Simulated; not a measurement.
# Structures of SnPd: which is lowest?

Plane-wave DFT with scalar-relativistic PAW potentials, cutoff 420 eV, Γ-centred meshes chosen by cell and gap, Gaussian smearing with energies taken to zero width. Every cell was relaxed (cell and atoms) in a run of its own, within the symmetry of its start. Functional: PBEsol.

Relaxed structures (starts from databases or built by putting these elements on another compound's sites):
A. Pnma, 8 atoms in the computed cell, a = 6.129 Å, b = 3.929 Å, c = 6.300 Å; sites (symmetry × multiplicity) Sn .m. × 4, Pd .m. × 4; start: database
B. R-3m, 2 atoms in the computed cell, a = 3.206 Å, c = 12.508 Å; sites (symmetry × multiplicity) Sn -3m × 3, Pd -3m × 3; start: built

**Question.** Rank them by energy. Could pressure change the order?

**Answer.**
| structure | group | E − E(lowest) (meV/atom) | V (Å³/atom) | gap on mesh (eV) |
| --- | --- | --- | --- | --- |
| A | Pnma | 0.0 | 18.96 | 0.00 |
| B | R-3m | 203 | 18.56 | 0.00 |

A is lowest, 203 meV/atom under B. The two lowest differ in volume by under 3 %, too little for a first-order estimate of what pressure does to that pair (other pairs aren't weighed here); with rigid cells even 3 % in favour of the higher one would need about 57 GPa. Other structures may lie lower than all of these, and vibrations aren't counted.

Time and hardware: of two timed runs behind this (PBEsol cell relaxation; inputs of 2 to 8 atoms), the shorter took 61 s of wall time and the longer 5.3 min, on 1 to 2 threads of Arm Neoverse V1 (where recorded). Launch command of the longer: `dft run input.yaml --threads 2 --pin off --max-ram 5120MiB --backend cpu --events-out ev --progress --plain --runs-dir out`. Some hosts were shared with other jobs. The program was a development build.
